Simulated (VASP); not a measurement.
The system is SnSeS.

```
Sn Se S
1.0
     3.76020    0.00000    0.00000
    -1.88010    3.25643    0.00000
     0.00000    0.00000    6.36403
Sn Se S
1 1 1
Cartesian
  0.0000 2.1710 0.0487
  0.0000 0.0000 4.8221
  1.8801 1.0855 1.4933
```

The cell comes from a database or a generator and needn't be the stable form of this composition.

* Program: VASP 6.6.1
* Task: relaxation of cell and atoms
* Functional: PBEsol
* Potentials or basis: VASP PAW PBE potentials, release 64 (Sn_d, Se, S)
* Cutoff: 600 eV
* k mesh: 8 × 8 × 4
* Occupations: gaussian, width 0.02 eV
* Spin: no spin polarisation

At the start: pressure -0.7 GPa; volume 25.98 Å³/atom.

Where does the relaxation end?

Over 22 steps the energy falls by 3.0 meV/atom and the volume is 24.58 Å³/atom (-5.4 %); space group P3m1 (No. 156, to 0.05 Å).

The path:
```tsv
step	energy change (eV)	largest force (eV/Å)	pressure (GPa)	volume (Å³)
1	0.0000	0.0627	-0.67	77.93
2	-0.0032	0.1401	0.31	76.72
3	-0.0033	0.1309	0.20	76.86
4	-0.0044	0.0381	-0.04	76.84
5	-0.0044	0.0341	-0.04	76.84
6	-0.0047	0.0272	-0.04	76.76
7	-0.0053	0.0493	-0.07	76.53
8	-0.0060	0.1405	-0.16	76.06
9	-0.0060	0.1825	-0.17	75.84
10	-0.0061	0.1806	-0.18	75.81
11	-0.0063	0.1774	-0.15	75.72
12	-0.0067	0.1698	-0.16	75.54
13	-0.0074	0.1546	-0.11	75.18
14	-0.0084	0.1259	-0.04	74.46
15	-0.0082	0.0768	0.19	73.02
16	-0.0087	0.0979	0.10	73.72
17	-0.0090	0.0504	-0.01	73.79
18	-0.0091	0.0140	-0.13	73.87
19	-0.0091	0.0080	-0.09	73.85
20	-0.0091	0.0022	-0.04	73.79
21	-0.0091	0.0109	0.02	73.73
22	-0.0091	0.0088	0.01	73.75
```

Final structure:
```
Sn Se S
1.0
     3.73562    0.00000    0.00000
    -1.86781    3.23514    0.00000
     0.00000    0.00000    6.10212
Sn Se S
1 1 1
Direct
  0.33333 0.66667 0.00801
  0.00000 0.00000 0.74522
  0.66667 0.33333 0.24678
```

Caveat: the PAW data sets were made with another functional, which shifts forces and pressure a little; this functional lacks dispersion, which binds the layers, so the pressure and a relaxed spacing across them are unreliable.

Cost: the PBEsol cell relaxation behind this (3 atoms in its input) took 9.9 min of wall time on one MPI rank of Intel Xeon Platinum 8259CL (Skylake/Cascade Lake). Launch command: `mpirun -np 1 vasp_std > vasp.out`. The host was shared with other jobs, which can slow a run.
